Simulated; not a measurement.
The system is MgSe.

```xyz
2
Lattice="0.0000 2.7255 2.7255 2.7255 0.0000 2.7255 2.7255 2.7255 0.0000" Properties=species:S:1:pos:R:3 pbc="T T T"
Se    2.7255    2.7255    2.7255
Mg    0.0000    0.0000    0.0000
```

```yaml
Program: an electronic-structure code
Task: single point
Functional: PBE
Potentials_or_basis: all-electron LAPW, scalar-relativistic
Cutoff: 192 eV (chosen from the basis error)
Basis_error_allowed: 0.001 eV/atom
k_mesh: 8 × 8 × 8
Occupations: fermi-dirac, width 0.05 eV
Spin: no spin polarisation
```

On this cell: pressure 2.0 GPa; largest force zero by symmetry; band gap on the k mesh 1.82 eV, indirect (least direct gap 2.60 eV).

The same run follows on a disturbed copy (atoms moved at random, drawn with an rms of 0.05 Å):

```xyz
2
Lattice="0.0000 2.7255 2.7255 2.7255 0.0000 2.7255 2.7255 2.7255 0.0000" Properties=species:S:1:pos:R:3 pbc="T T T"
Se    2.7313    2.6832    2.7022
Mg   -0.0481   -0.0144   -0.0162
```

Q: What does the disturbed cell give?

A: The energy moves by +2.4 meV/atom; pressure 2.1 GPa; largest force 0.153 eV/Å; band gap on the k mesh 1.82 eV, indirect (least direct gap 2.60 eV).

Forces on the atoms (eV/Å):
```
Se  -0.136  0.069  0.017
Mg   0.136 -0.069 -0.017
```

Stress tensor (GPa, compression positive):
```
2.29 0.02 0.00
0.02 2.08 0.00
0.00 0.00 2.00
```

A k mesh can miss the band edges.

Of two timed runs behind this (PBE single point; inputs of 2 atoms), the shorter needed 5.8 s of wall time and the longer 57 s, on one thread of Arm Neoverse V1. Launch command: `dft run input.yaml --threads 1 --pin off --max-ram 2560MiB --backend cpu --events-out ev --progress --plain --runs-dir out`. The hosts were shared with other jobs. The program was a development build.
